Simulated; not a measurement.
A crystal relaxed with r2SCAN+rVV10 in a plane-wave code has space group C2/m (No. 12) and a = 13.687 Å, b = 4.173 Å, c = 9.923 Å, β = 126.7°.

```
atom  site       x       y       z
  Al    4i  0.8726  0.5000  0.5969
  Xx    4i  0.0885  0.5000  0.8755
  Xx    2a  0.0000  0.0000  0.0000
  Xx    4i  0.1820  0.0000  0.6072
```

With r2SCAN the valence top lies at A and the conduction bottom at M₂, 1.18 eV higher; the smallest vertical gap, at k = (-1/2, -1/2, 1/4), is 1.62 eV. The HSE06 gap is indirect, 1.55 eV (A to M₂), below the direct gap of 1.86 eV at M₂. Meshes: r2SCAN 6×6×4, HSE06 4×4×2.

Problem. Which element is Xx?
A. Se
B. S
C. O
D. Te

Solution. D. Xx is Te: Al2Te5 (C2/m) from a database structure. Al is surrounded by 4 Te at 2.57–2.68 Å; Te is surrounded by 1 Al at 2.57 Å and 2 Te at 3.02 Å; Te is surrounded by 4 Te at 3.02 Å; Te is surrounded by 3 Al at 2.67–2.68 Å.

Spin-unpolarised throughout; all numbers are computed.

Spin-orbit coupling is left out, which matters wherever the heavy atoms make up the band edges.

Coordinates of k points refer to the reciprocal vectors of the primitive cell of the runs.

The meshes of the hybrids are coarse, so their gaps aren't converged to the digits shown.

Run times: 6 timed runs behind this (inputs of 7 atoms) took 17 s to 3.5 min of wall time each (median 1.8 min), on 4 threads of Arm Neoverse V1. For example: r2SCAN single point, 25 s; r2SCAN+rVV10 relaxation, 2.7 min; HSE06 single point, 3.5 min. This isn't a like-for-like benchmark. The hosts were shared, so the times are rough. The program was a development build.
